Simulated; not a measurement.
# CdS with Se replacing S, one structure, two calculations

Cell: a supercell of CdS (wurtzite type, P6_3mc) built from a COD entry, with the ions relaxed around the defect (PBE).

Space group P3m1 (No. 156); a = 8.3000, c = 13.4740 Å, γ = 120.00°.

| site | Wyckoff | site symmetry | x | y | z |
| --- | --- | --- | --- | --- | --- |
| Cd1 | 1a | 3m. | 0.0000 | 0.0000 | 0.9917 |
| Cd2 | 1a | 3m. | 0.0000 | 0.0000 | 0.4989 |
| Cd3 | 3d | .m. | 0.0006 | 0.5003 | 0.9994 |
| Cd4 | 3d | .m. | 0.9987 | 0.4993 | 0.5006 |
| Cd9 | 3d | .m. | 0.1709 | 0.8291 | 0.2523 |
| Cd10 | 3d | .m. | 0.1670 | 0.8330 | 0.7481 |
| Cd15 | 1c | 3m. | 0.6667 | 0.3333 | 0.2496 |
| Cd16 | 1c | 3m. | 0.6667 | 0.3333 | 0.7511 |
| Se | 1a | 3m. | 0.0000 | 0.0000 | 0.1866 |
| S18 | 1a | 3m. | 0.0000 | 0.0000 | 0.6875 |
| S19 | 3d | .m. | 0.9993 | 0.4997 | 0.1877 |
| S20 | 3d | .m. | 0.9986 | 0.4993 | 0.6884 |
| S25 | 3d | .m. | 0.1673 | 0.8327 | 0.4400 |
| S26 | 3d | .m. | 0.1679 | 0.8321 | 0.9361 |
| S31 | 1c | 3m. | 0.6667 | 0.3333 | 0.4378 |
| S32 | 1c | 3m. | 0.6667 | 0.3333 | 0.9392 |

One atom of each set is listed.

First run. The numbers come from a DFT calculation (PBE, plane waves and PAW, scalar-relativistic, 420 eV cutoff, Γ-centred 3×3×2 k-points, Fermi–Dirac smearing 0.01 eV).

```csv
site,V_zz (10²¹ V/m²),η
Cd1,1.76,0.00
Cd2,0.57,0.00
Cd3,-0.33,0.88
Cd4,-0.16,0.22
Cd9,0.90,0.63
Cd10,0.38,0.88
Cd15,0.28,0.00
Cd16,-0.039,0.00
Se,0.78,0.00
S19,-0.93,0.61
S20,-0.20,0.25
S25,-0.43,0.41
S26,-0.55,0.88
S32,-0.051,0.00
```

Second run. The same atoms and settings, except that the functional is r2SCAN and the cutoff is 500 eV.

Task: What does the second run give?

Result: 

| site | V_zz | η | change of V_zz |
| --- | --- | --- | --- |
| Cd1 | 1.99 | 0.00 | +0.23 |
| Cd2 | 0.67 | 0.00 | +0.10 |
| Cd3 | -0.36 | 0.96 | -0.03 |
| Cd4 | -0.19 | 0.41 | -0.03 |
| Cd9 | 1.03 | 0.61 | +0.13 |
| Cd10 | 0.43 | 0.87 | +0.05 |
| Cd15 | 0.33 | 0.00 | +0.05 |
| Cd16 | -0.018 | 0.00 | +0.02 |
| Se | 0.76 | 0.00 | -0.02 |
| S19 | -0.90 | 0.60 | +0.03 |
| S20 | -0.18 | 0.29 | +0.02 |
| S25 | -0.41 | 0.41 | +0.02 |
| S26 | -0.53 | 0.88 | +0.02 |
| S32 | -0.039 | 0.00 | +0.01 |

The largest change of V_zz is on Cd1, from 1.76 to 1.99. In per cent, |V_zz| changes by +13 to +16 on Cd, -3 on Se, -4 on S (all sites that start above 0.5). Where |V_zz| stays above 0.1, η moves most on Cd4, from 0.22 to 0.41. The table leaves out 2 of the 16 sites, with |V_zz| up to 0.15; their tensors move by 0.01 at most along any direction. The statements above cover all sites.

The defect repeats with the cell of 32 atoms, so it feels its images: sites between two images don't show the values beside a lone defect, and zeros or small values of η there can come from the images' arrangement. Cd and S carry a gradient in the pure host already, so the values there aren't the defect's effect alone. The relaxation keeps the site symmetry 3m of the start, so the impurity can move only along its axis; a start off the site could end lower.
For the first run: Without spin–orbit coupling (the program notes it for Cd) the gradients can shift by some per cent, and by up to a factor of two, as the program warns.
For the second run: Without spin–orbit coupling (the program notes it for Cd) the gradients can shift by some per cent, and by up to a factor of two, as the program warns.

Of two timed runs behind this (inputs of 32 atoms), the shorter needed 91 s of wall time and the longer 2.4 min, on 4 threads of Arm Neoverse V2. Launch command: `dft run input.yaml --threads 4 --pin off --max-ram 8192MiB --backend cpu --events-out ev --progress --plain --runs-dir out`. The machines were shared, and the program was a development build.
